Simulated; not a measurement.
**Debugging a calculation of Co₃Si**

Intended: Co₃Si, PBE, plane waves and PAW. The input:

```yaml
crystal:
  lattice:
    - [4.976470242, 0.0, 0.0]
    - [-2.488235121, 4.3097496507, 0.0]
    - [0.0, 0.0, 3.972794]
  atoms:
    - { symbol: Co, position: [0.167472, 0.334944, 0.75], spin: 1.12 }
    - { symbol: Co, position: [0.665056, 0.832528, 0.75], spin: 1.12 }
    - { symbol: Co, position: [0.167472, 0.832528, 0.75], spin: 1.12 }
    - { symbol: Co, position: [0.832528, 0.665056, 0.25], spin: 1.12 }
    - { symbol: Co, position: [0.334944, 0.167472, 0.25], spin: 1.12 }
    - { symbol: Co, position: [0.832528, 0.167472, 0.25], spin: 1.12 }
    - { symbol: Si, position: [0.6666666667, 0.3333333333, 0.75] }
    - { symbol: Si, position: [0.3333333333, 0.6666666667, 0.25] }
basis:
  ecutwfc: 420
kpoints:
  mp_grid: { grid: [12, 12, 10] }
hamiltonian:
  xc: pbe
  hubbard: { sites: [{ species: Fe, l: d, u_eff: 4.0 }] }
scf:
  occupations: { method: gaussian, width: 0.1 }
output:
  forces: true
  stress: true
  eigenvalues: true
  populations: true
magnetization:
  spin_polarized: true
```

Command:

```bash
dft run input.yaml --threads 2 --pin off --max-ram 5120MiB --backend cpu --events-out ev --progress --plain --runs-dir out
```

Output, shortened:

```text
Error: inconsistent input (hamiltonian.hubbard.sites[].species, crystal.atoms): hamiltonian.hubbard: Fe is not a species of this cell
```

Question: What is wrong, and how is it cured?

Answer: The fault is a Hubbard U on a species that isn't in the cell. The entry names no atom of the cell. The cure is the entry removed.

Mended input, as a difference (which also takes the starting moments of the reference run):

```diff
 crystal:
   atoms:
-    - { symbol: Co, position: [0.167472, 0.334944, 0.75], spin: 1.12 }
-    - { symbol: Co, position: [0.665056, 0.832528, 0.75], spin: 1.12 }
-    - { symbol: Co, position: [0.167472, 0.832528, 0.75], spin: 1.12 }
-    - { symbol: Co, position: [0.832528, 0.665056, 0.25], spin: 1.12 }
-    - { symbol: Co, position: [0.334944, 0.167472, 0.25], spin: 1.12 }
-    - { symbol: Co, position: [0.832528, 0.167472, 0.25], spin: 1.12 }
+    - { symbol: Co, position: [0.167472, 0.334944, 0.75], spin: 1.14 }
+    - { symbol: Co, position: [0.665056, 0.832528, 0.75], spin: 1.14 }
+    - { symbol: Co, position: [0.167472, 0.832528, 0.75], spin: 1.14 }
+    - { symbol: Co, position: [0.832528, 0.665056, 0.25], spin: 1.14 }
+    - { symbol: Co, position: [0.334944, 0.167472, 0.25], spin: 1.14 }
+    - { symbol: Co, position: [0.832528, 0.167472, 0.25], spin: 1.14 }
 hamiltonian:
-  hubbard: { sites: [{ species: Fe, l: d, u_eff: 4.0 }] }
```

With the mended input the run converges and gives a pressure of 0.83 GPa, a largest force of 0.143 eV/Å, no gap, site moments (μB) Co +1.02 (×6), Si -0.07 (×2).

The mended run took 3.2 min on 2 threads of AMD EPYC (Zen 3), on a shared host, peak memory 1.2 GiB.